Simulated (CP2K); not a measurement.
# InPd (Pm-3m) in CP2K: a series of runs

The runs below take InPd through single point, equation of state, with LDA.

All numbers are computed with CP2K 2026.2; they aren't measurements. Logs are shortened: lines on timing, memory, paths and dates and some standing lists are left out, and cuts for length are marked.

## Step 1: The crystal as given

Symmetry: Pm-3m, No. 221, cubic system. The conventional cell has a = 3.272 Å, b = 3.272 Å, c = 3.272 Å, α = 90.00°, β = 90.00°, γ = 90.00°. In (site symmetry m-3m) has 8 Pd at 2.83 Å as nearest neighbours. Around Pd (site symmetry m-3m) lie 8 In at 2.83 Å.

The cell comes from a database or a generator and needn't be the stable form of this composition.

## Step 2: Single point, LDA, 17.51 Å³/atom

File inpd_eos.inp:

```
&GLOBAL
  PROJECT inpd_eos
  RUN_TYPE ENERGY_FORCE
  PRINT_LEVEL LOW
&END GLOBAL
&FORCE_EVAL
  METHOD QS
  STRESS_TENSOR ANALYTICAL
  &DFT
    BASIS_SET_FILE_NAME BASIS_MOLOPT_UZH
    POTENTIAL_FILE_NAME GTH_POTENTIALS
    &MGRID
      CUTOFF 500
      REL_CUTOFF 60
      NGRIDS 5
    &END MGRID
    &QS
      METHOD GPW
      EPS_DEFAULT 1.0E-9
    &END QS
    &KPOINTS
      SCHEME MONKHORST-PACK 8 8 8
      GAMMA_CENTERED T
      SYMMETRY T
      SYMMETRY_BACKEND SPGLIB
    &END KPOINTS
    &SCF
      SCF_GUESS ATOMIC
      EPS_SCF 1.0E-6
      MAX_SCF 100
      ADDED_MOS 13
      CHOLESKY OFF
      EPS_EIGVAL 1.0E-7
      &DIAGONALIZATION ON
        ALGORITHM STANDARD
      &END DIAGONALIZATION
      &MIXING ON
        METHOD BROYDEN_MIXING
        ALPHA 0.4
        BETA 1.5
        NBUFFER 8
      &END MIXING
      &SMEAR ON
        METHOD FERMI_DIRAC
        ELECTRONIC_TEMPERATURE 1160.45
      &END SMEAR
    &END SCF
    &XC
      &XC_FUNCTIONAL
        &LDA_X
        &END LDA_X
        &LDA_C_PW
        &END LDA_C_PW
      &END XC_FUNCTIONAL
    &END XC
    &PRINT
      &KPOINTS ON
      &END KPOINTS
      &MULLIKEN ON
      &END MULLIKEN
      &MO ON
        ENERGIES T
        OCCUPATION_NUMBERS T
        &EACH
          QS_SCF 0
        &END EACH
        ADD_LAST NUMERIC
      &END MO
    &END PRINT
  &END DFT
  &SUBSYS
    &CELL
      A 3.2718847800 0.0000000000 0.0000000000
      B 0.0000000000 3.2718847800 0.0000000000
      C 0.0000000000 0.0000000000 3.2718847800
      PERIODIC XYZ
    &END CELL
    &COORD
      SCALED
      In  0.0000000000 0.0000000000 0.0000000000
      Pd  0.5000000000 0.5000000000 0.5000000000
    &END COORD
    &KIND In
      BASIS_SET TZVP-MOLOPT-PBE-GTH-q13
      POTENTIAL GTH-PADE-q13
    &END KIND
    &KIND Pd
      BASIS_SET TZVP-MOLOPT-PBE-GTH-q18
      POTENTIAL GTH-PADE-q18
    &END KIND
    &PRINT
      &ATOMIC_COORDINATES ON
      &END ATOMIC_COORDINATES
      &CELL ON
      &END CELL
    &END PRINT
  &END SUBSYS
  &PRINT
    &FORCES ON
    &END FORCES
    &STRESS_TENSOR ON
    &END STRESS_TENSOR
  &END PRINT
&END FORCE_EVAL
```

Potentials or basis: GTH_POTENTIALS In GTH-PADE-q13, Pd GTH-PADE-q18; TZVP-MOLOPT-PBE-GTH basis.

Started as:

```bash
$ OMP_NUM_THREADS=1 cp2k.psmp -i inpd_eos.inp -o inpd_eos.out
```

inpd_eos.out:

```text

 CP2K| version string:                                       CP2K version 2026.2
 CP2K| Input file name                                              inpd_eos.inp

 GLOBAL| Force Environment number                                              1
 GLOBAL| Basis set file name                                    BASIS_MOLOPT_UZH
 GLOBAL| Potential file name                                      GTH_POTENTIALS
 GLOBAL| MM Potential file name                                     MM_POTENTIAL
 GLOBAL| Coordinate file name                                      __STD_INPUT__
 GLOBAL| Method name                                                        CP2K
 GLOBAL| Project name                                                   inpd_eos
 GLOBAL| Run type                                                   ENERGY_FORCE
 GLOBAL| FFT library                                                       FFTW3
[... 6 lines left out ...]
 GLOBAL| Total number of message passing processes                             1
 GLOBAL| Number of threads for this process                                    1
 GLOBAL| CPU model name                          Intel(R) Xeon(R) Platinum 8488C

 CELL| Volume [angstrom^3]:                                            35.026279
 CELL| Vector a [angstrom]:       3.272     0.000     0.000   |a| =     3.271885
 CELL| Vector b [angstrom]:       0.000     3.272     0.000   |b| =     3.271885
 CELL| Vector c [angstrom]:       0.000     0.000     3.272   |c| =     3.271885
 CELL| Angle (b,c), alpha [degree]:                                    90.000000
 CELL| Angle (a,c), beta  [degree]:                                    90.000000
 CELL| Angle (a,b), gamma [degree]:                                    90.000000
 CELL| Numerically orthorhombic:                                             YES
 CELL| Periodicity                                                           XYZ

 CELL_REF| Volume [angstrom^3]:                                        35.026279
 CELL_REF| Vector a [angstrom     3.272     0.000     0.000   |a| =     3.271885
 CELL_REF| Vector b [angstrom     0.000     3.272     0.000   |b| =     3.271885
 CELL_REF| Vector c [angstrom     0.000     0.000     3.272   |c| =     3.271885
 CELL_REF| Angle (b,c), alpha [degree]:                                90.000000
 CELL_REF| Angle (a,c), beta  [degree]:                                90.000000
 CELL_REF| Angle (a,b), gamma [degree]:                                90.000000
 CELL_REF| Numerically orthorhombic:                                         YES
 CELL_REF| Periodicity                                                       XYZ

[... 11 lines left out ...]
                             - Atoms:                                          2
                             - Shell sets:                                     2
                             - Shells:                                        21
                             - Primitive Cartesian functions:                 13
                             - Cartesian basis functions:                     81
                             - Spherical basis functions:                     69

  Maximum angular momentum of- Orbital basis functions:                        3
[... 97 lines left out ...]
     2 Broy./Diag. 0.40E+00    5.4     0.34902669      -187.1184892246 -3.43E+00
     3 Broy./Diag. 0.40E+00    5.8     0.09856210      -184.2948150980  2.82E+00
     4 Broy./Diag. 0.40E+00    7.0     0.05534719      -183.4961421047  7.99E-01
     5 Broy./Diag. 0.40E+00    6.6     0.01274751      -183.3010673213  1.95E-01
     6 Broy./Diag. 0.40E+00    5.7     0.00251912      -183.3936164093 -9.25E-02
     7 Broy./Diag. 0.40E+00    8.8     0.00145717      -183.3870862853  6.53E-03
     8 Broy./Diag. 0.40E+00    6.0     0.00038497      -183.3742339117  1.29E-02
     9 Broy./Diag. 0.40E+00    5.4     0.00008180      -183.3773663001 -3.13E-03
    10 Broy./Diag. 0.40E+00    6.7     0.00002263      -183.3783518093 -9.86E-04
    11 Broy./Diag. 0.40E+00    5.5     0.00000181      -183.3784507578 -9.89E-05
    12 Broy./Diag. 0.40E+00    5.8     0.00000165      -183.3784672353 -1.65E-05
    13 Broy./Diag. 0.40E+00    5.9     0.00000057      -183.3784715221 -4.29E-06

  *** SCF run converged in    13 steps ***

  Electronic density on regular grids:        -30.9999999981        0.0000000019
  Core density on regular grids:               30.9999999816       -0.0000000184
  Total charge density on r-space grids:       -0.0000000165
  Total charge density g-space grids:          -0.0000000165

  Overlap energy of the core charge distribution:               0.00000000000048
  Self energy of the core charge distribution:               -312.87466988229352
  Core Hamiltonian energy:                                     81.43764278488790
  Hartree energy:                                              67.88199708808880
  Exchange-correlation energy:                                -19.82238971597222
  Electronic entropic energy:                                  -0.00105179735082
  Fermi energy:                                                 0.43307412281553

  Total energy:                                              -183.37847152213646
  Total energy (extrapolated to T->0):                       -183.37794562346104

 MO| EIGENVALUES AND OCCUPATION NUMBERS FOR K POINT 1
 MO|
 MO|  Index      Eigenvalue [a.u.]        Eigenvalue [eV]             Occupation
 MO|      1              -2.671230             -72.687865               2.000000
 MO|      2              -1.412749             -38.442856               2.000000
 MO|      3              -1.412749             -38.442855               2.000000
 MO|      4              -1.412738             -38.442553               2.000000
 MO|      5              -0.109687              -2.984729               2.000000
 MO|      6              -0.108578              -2.954545               2.000000
[... 476 lines left out ...]
 MO|     28               1.297352              35.302747               0.000000
 MO|     29               1.383450              37.645594               0.000000
 MO| Sum:                                                              31.999990
 MO| E(Fermi):            0.433074 a.u.         11.784546 eV

 [... the levels of further k-points ...]

 !-----------------------------------------------------------------------------!
                     Mulliken Population Analysis

 #  Atom  Element  Kind  Atomic population                           Net charge
       1     In       1         13.173807                             -0.173807
       2     Pd       2         17.826193                              0.173807
 # Total charge                             31.000000                  0.000000

 !-----------------------------------------------------------------------------!

 ENERGY| Total FORCE_EVAL ( QS ) energy [hartree]           -183.378471764341072

 FORCES| Atomic forces [hartree/bohr]
 FORCES|   Atom     x               y               z               |f|
 FORCES|      1 -1.10716896E-10 -1.11333296E-10 -1.09400079E-10   1.91367999E-10
 FORCES|      2 -5.17467152E-11 -5.11271104E-11 -5.30253619E-11   9.00188478E-11
 FORCES| Sum    -1.62463611E-10 -1.62460406E-10 -1.62425441E-10
 FORCES| Total atomic force                                       2.81371342E-10

 STRESS| Analytical stress tensor [bar]
 STRESS|                        x                   y                   z
 STRESS|      x       -8.11628290233E+04   2.63380521571E-04   4.77740862901E-04
 STRESS|      y        2.63380521571E-04  -8.11628397988E+04   5.51762759854E-05
 STRESS|      z        4.77740862901E-04   5.51762759854E-05  -8.11658543735E+04
 STRESS| 1/3 Trace                                            -8.11638410652E+04
 STRESS| Determinant                                          -5.34672410905E+14

 STRESS| Eigenvectors and eigenvalues of the analytical stress tensor [bar]
 STRESS|                        1                   2                   3
 STRESS| Eigenvalues  -8.11658543736E+04  -8.11628398052E+04  -8.11628290168E+04
 STRESS|      x          -0.000157910984     -0.024420764479      0.999701756189
 STRESS|      y          -0.000018289373      0.999701768556      0.024420761892
 STRESS|      z           0.999999987365      0.000014427612      0.000158310531
```

Run time: 1.7 min. Hardware: 1 thread of Intel Xeon Platinum 8488C (Sapphire Rapids), shared host; peak memory 0.43 GiB.

What came out:

* Free energy: -4989.9820 eV
* Pressure: -8.1 GPa
* Band gap on the k mesh: none (metal or under the smearing width)
* Mulliken charges: In -0.17; Pd +0.17 e

Caveat: Mulliken charges move with the basis; the basis of atomic orbitals isn't converged, which shifts pressures, moduli and gaps.

## Step 3: Single point, LDA, 17.16 Å³/atom (volume scaled by 0.98)

Changes to inpd_eos.inp since step 2:

```diff
@@ -11,2 +11,3 @@
     POTENTIAL_FILE_NAME GTH_POTENTIALS
+    WFN_RESTART_FILE_NAME previous-RESTART.kp
     &MGRID
@@ -27,3 +28,3 @@
     &SCF
-      SCF_GUESS ATOMIC
+      SCF_GUESS RESTART
       EPS_SCF 1.0E-6
@@ -72,5 +73,5 @@
     &CELL
-      A 3.2718847800 0.0000000000 0.0000000000
-      B 0.0000000000 3.2718847800 0.0000000000
-      C 0.0000000000 0.0000000000 3.2718847800
+      A 3.2499251601 0.0000000000 0.0000000000
+      B 0.0000000000 3.2499251601 0.0000000000
+      C 0.0000000000 0.0000000000 3.2499251601
       PERIODIC XYZ
```

Potentials or basis: GTH_POTENTIALS In GTH-PADE-q13, Pd GTH-PADE-q18; TZVP-MOLOPT-PBE-GTH basis.

Started as:

```bash
$ OMP_NUM_THREADS=1 cp2k.psmp -i inpd_eos.inp -o inpd_eos.out
```

Run time: 1.9 min. Hardware: 1 thread of Intel Xeon Platinum 8488C (Sapphire Rapids), shared host; peak memory 0.43 GiB.

The run converged. Its results:

```
Free energy            : -4990.0123 eV
Pressure               : -5.7 GPa
Band gap on the k mesh : none (metal or under the smearing width)
Mulliken charges       : In -0.18; Pd +0.18 e
```

Caveat: Mulliken charges move with the basis; the basis of atomic orbitals isn't converged, which shifts pressures, moduli and gaps.

## Step 4: Single point, LDA, 17.86 Å³/atom (volume scaled by 1.02)

Changes to inpd_eos.inp since step 3:

```diff
@@ -73,5 +73,5 @@
     &CELL
-      A 3.2499251601 0.0000000000 0.0000000000
-      B 0.0000000000 3.2499251601 0.0000000000
-      C 0.0000000000 0.0000000000 3.2499251601
+      A 3.2935535226 0.0000000000 0.0000000000
+      B 0.0000000000 3.2935535226 0.0000000000
+      C 0.0000000000 0.0000000000 3.2935535226
       PERIODIC XYZ
```

Started as:

```bash
$ OMP_NUM_THREADS=1 cp2k.psmp -i inpd_eos.inp -o inpd_eos.out
```

It took 1.8 min on 1 thread of Intel Xeon Platinum 8488C (Sapphire Rapids), shared host; peak memory 0.42 GiB.

The run converged. Its results:

- Free energy: -4989.9418 eV
- Pressure: -10.2 GPa
- Band gap on the k mesh: none (metal or under the smearing width)
- Mulliken charges: In -0.17; Pd +0.17 e

Caveat: Mulliken charges move with the basis; the basis of atomic orbitals isn't converged, which shifts pressures, moduli and gaps.

## Step 5: Single point, LDA, 16.81 Å³/atom (volume scaled by 0.96)

Changes to inpd_eos.inp since step 4:

```diff
@@ -73,5 +73,5 @@
     &CELL
-      A 3.2935535226 0.0000000000 0.0000000000
-      B 0.0000000000 3.2935535226 0.0000000000
-      C 0.0000000000 0.0000000000 3.2935535226
+      A 3.2276647001 0.0000000000 0.0000000000
+      B 0.0000000000 3.2276647001 0.0000000000
+      C 0.0000000000 0.0000000000 3.2276647001
       PERIODIC XYZ
```

Started as:

```bash
$ OMP_NUM_THREADS=1 cp2k.psmp -i inpd_eos.inp -o inpd_eos.out
```

Wall time 1.7 min (1 thread of Intel Xeon Platinum 8488C (Sapphire Rapids), shared host); peak memory 0.44 GiB.

The run converged. Its results:

* Free energy: -4990.0310 eV
* Pressure: -2.8 GPa
* Band gap on the k mesh: none (metal or under the smearing width)
* Mulliken charges: In -0.19; Pd +0.19 e

Caveat: Mulliken charges move with the basis; the basis of atomic orbitals isn't converged, which shifts pressures, moduli and gaps.

## Step 6: Single point, LDA, 18.21 Å³/atom (volume scaled by 1.04)

Changes to inpd_eos.inp since step 5:

```diff
@@ -73,5 +73,5 @@
     &CELL
-      A 3.2276647001 0.0000000000 0.0000000000
-      B 0.0000000000 3.2276647001 0.0000000000
-      C 0.0000000000 0.0000000000 3.2276647001
+      A 3.3149408331 0.0000000000 0.0000000000
+      B 0.0000000000 3.3149408331 0.0000000000
+      C 0.0000000000 0.0000000000 3.3149408331
       PERIODIC XYZ
```

Potentials or basis: GTH_POTENTIALS In GTH-PADE-q13, Pd GTH-PADE-q18; TZVP-MOLOPT-PBE-GTH basis.

Started as:

```bash
$ OMP_NUM_THREADS=1 cp2k.psmp -i inpd_eos.inp -o inpd_eos.out
```

It took 86 s on 1 thread of Intel Xeon Platinum 8488C (Sapphire Rapids), shared host; peak memory 0.42 GiB.

It converged, with:

| Property | Result |
| --- | --- |
| Free energy | -4989.8931 eV |
| Pressure | -12.0 GPa |
| Band gap on the k mesh | none (metal or under the smearing width) |
| Mulliken charges | In -0.16; Pd +0.16 e |

Caveat: Mulliken charges move with the basis; the basis of atomic orbitals isn't converged, which shifts pressures, moduli and gaps.

## Step 7: Single point, LDA, 16.46 Å³/atom (volume scaled by 0.94)

Changes to inpd_eos.inp since step 6:

```diff
@@ -73,5 +73,5 @@
     &CELL
-      A 3.3149408331 0.0000000000 0.0000000000
-      B 0.0000000000 3.3149408331 0.0000000000
-      C 0.0000000000 0.0000000000 3.3149408331
+      A 3.2050928798 0.0000000000 0.0000000000
+      B 0.0000000000 3.2050928798 0.0000000000
+      C 0.0000000000 0.0000000000 3.2050928798
       PERIODIC XYZ
```

Started as:

```bash
$ OMP_NUM_THREADS=1 cp2k.psmp -i inpd_eos.inp -o inpd_eos.out
```

Run time: 1.7 min. Hardware: 1 thread of Intel Xeon Platinum 8488C (Sapphire Rapids), shared host; peak memory 0.44 GiB.

Results (log left out):

| Property | Result |
| --- | --- |
| Free energy | -4990.0362 eV |
| Pressure | 0.5 GPa |
| Band gap on the k mesh | none (metal or under the smearing width) |
| Mulliken charges | In -0.19; Pd +0.19 e |

Caveat: Mulliken charges move with the basis; the basis of atomic orbitals isn't converged, which shifts pressures, moduli and gaps.

## Step 8: Single point, LDA, 18.56 Å³/atom (volume scaled by 1.06)

Changes to inpd_eos.inp since step 7:

```diff
@@ -73,5 +73,5 @@
     &CELL
-      A 3.2050928798 0.0000000000 0.0000000000
-      B 0.0000000000 3.2050928798 0.0000000000
-      C 0.0000000000 0.0000000000 3.2050928798
+      A 3.3360556752 0.0000000000 0.0000000000
+      B 0.0000000000 3.3360556752 0.0000000000
+      C 0.0000000000 0.0000000000 3.3360556752
       PERIODIC XYZ
```

Started as:

```bash
$ OMP_NUM_THREADS=1 cp2k.psmp -i inpd_eos.inp -o inpd_eos.out
```

Wall time 85 s (1 thread of Intel Xeon Platinum 8488C (Sapphire Rapids), shared host); peak memory 0.42 GiB.

Results (log left out):

| Quantity | Value |
| --- | --- |
| Free energy | -4989.8372 eV |
| Pressure | -13.5 GPa |
| Band gap on the k mesh | none (metal or under the smearing width) |
| Mulliken charges | In -0.14; Pd +0.14 e |

Caveat: Mulliken charges move with the basis; the basis of atomic orbitals isn't converged, which shifts pressures, moduli and gaps.

## Step 9: Equation of state, LDA

Potentials or basis: GTH_POTENTIALS In GTH-PADE-q13, Pd GTH-PADE-q18; TZVP-MOLOPT-PBE-GTH basis.

No new run: the results of the series are fitted here.

What came out:

- Equilibrium volume: 16.51 Å³/atom (rough: see the caveat)
- Bulk modulus: 165 GPa (rough)

Energy against volume, from the lowest point:
| volume (Å³/atom) | energy (meV/atom) |
| --- | --- |
| 16.462 | 0.00 |
| 16.813 | 2.60 |
| 17.163 | 11.93 |
| 17.513 | 27.09 |
| 17.863 | 47.19 |
| 18.214 | 71.53 |
| 18.564 | 99.51 |

Caveat: the minimum lies near or beyond the end of the volumes run; the basis of atomic orbitals isn't converged, which shifts pressures, moduli and gaps.
